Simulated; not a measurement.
# What moves the pressure of LuAu?

```
CELL_PARAMETERS angstrom
3.49665 0.00000 0.00000
0.00000 3.49665 0.00000
0.00000 0.00000 3.49665
ATOMIC_POSITIONS crystal
Lu 0.50000 0.50000 0.50000
Au 0.00000 0.00000 0.00000
```

Atom numbers follow the list: Lu1, Au2.

Structure from Materials Project entry mp-11249 (possibly hypothetical), not relaxed further.

All numbers below come from DFT, PBE, all-electron LAPW, scalar-relativistic.

The runs use a Γ-centred 12×12×12 k mesh, Fermi–Dirac smearing of 0.05 eV, basis error target 0.5 meV/atom, no spin polarisation.

Spin–orbit coupling is off unless a change turns it on.

In this reference run the pressure is 3.2 GPa (positive in compression). Each change below is made alone, on the same k mesh, with fractional coordinates held unless an atom is moved; x, y and z are the Cartesian axes.

Q: Order the changes by the shift of the pressure, most negative first.
A. x and y strained by -3 %, z held
B. functional r2scan
C. volume scaled by 0.98
D. z strained by -1 % at fixed volume
E. atom 1 (Lu) moved by (0.0693, 0.0693, 0.0693) Å
F. functional pbesol

A: F (-5.0 GPa), B (-2.7 GPa), D (0.0 GPa), E (+0.4 GPa), C (+2.3 GPa), A (+7.7 GPa).

Cost: 7 timed runs behind this (inputs of 2 atoms) took 52 s to 3.1 min of wall time each (median 82 s), on one thread of Arm Neoverse V1 (where recorded). Some hosts were shared with other jobs. The program was a development build.
